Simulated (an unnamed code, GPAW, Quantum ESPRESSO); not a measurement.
The bulk modulus of 8 crystals: PBEsol beside LDA

Computed bulk modulus (GPa) at each level. Moduli come from Birch-Murnaghan fits over scaled cells with fixed shape and fractions. Among the elements in a form other than the usual one at room conditions: Sn. Not every cell is the stable form of its formula. Spin polarisation and spin-orbit coupling are off unless named.

- PBEsol: GPAW (PAW data sets generated for this functional) for Au3Cu, HgTe, TiAl3, GaAs; Quantum ESPRESSO (PseudoDojo 0.4.1 SR PBEsol standard) for Sn, MgO; the unnamed code (all-electron LAPW, scalar-relativistic) for IrSn2, RuSi; cutoffs 600 to 1143 eV for plane waves; k meshes of 216 to 1331 points
- LDA: GPAW (the program's PAW data sets (release 1.2.1) made for this functional) for Au3Cu, HgTe, TiAl3, GaAs; Quantum ESPRESSO (PseudoDojo 0.4.1 SR LDA standard) for Sn, MgO; the unnamed code (all-electron LAPW, scalar-relativistic) for IrSn2, RuSi; cutoffs 600 to 1143 eV for plane waves; k meshes of 216 to 1331 points

```tsv
crystal	PBEsol	LDA
Sn (Fd-3m)	41.2	?
Au3Cu (Pm-3m)	171.6	191.5
IrSn2 (Fm-3m)	127.2	?
RuSi (Pm-3m)	278.5	290.7
HgTe (F-43m)	42.1	47.2
TiAl3 (Pm-3m)	111.7	?
MgO (Fm-3m)	157.3	172.2
GaAs (F-43m)	70.6	75.7
```

**Question.** Estimate the LDA values left open from the trend in the other rows.

**Answer.** The rows shown shift by +9.5 % in the median. The runs gave Sn 44.6; IrSn2 134.1; TiAl3 117.2 GPa. Over all rows, from the values as printed: LDA lies above PBEsol in 8 of 8 crystals, with a median shift of +7.7 % (+4.4 % for RuSi to +12.1 % for HgTe). Spin-orbit coupling, where left out, moves volumes and moduli of the heaviest elements a little. Meshes of this size aren't converged for the metals. LDA stands for any of its common fits to the electron gas. Columns can differ in potentials within a row, which adds scatter of its own.

Time and hardware: 16 timed runs behind this (inputs of 2 to 4 atoms), on 1 to 2 threads of various AMD EPYC, Arm Neoverse and Intel Xeon processors. Of these: LDA equation of state in the unnamed code (2 runs, 2 to 3 atoms), 53 s to 2.1 min each on 1 to 2 threads. The times give a sense of scale. The hosts were shared, and the unnamed code was a development build. The version of Quantum ESPRESSO was 7.5.
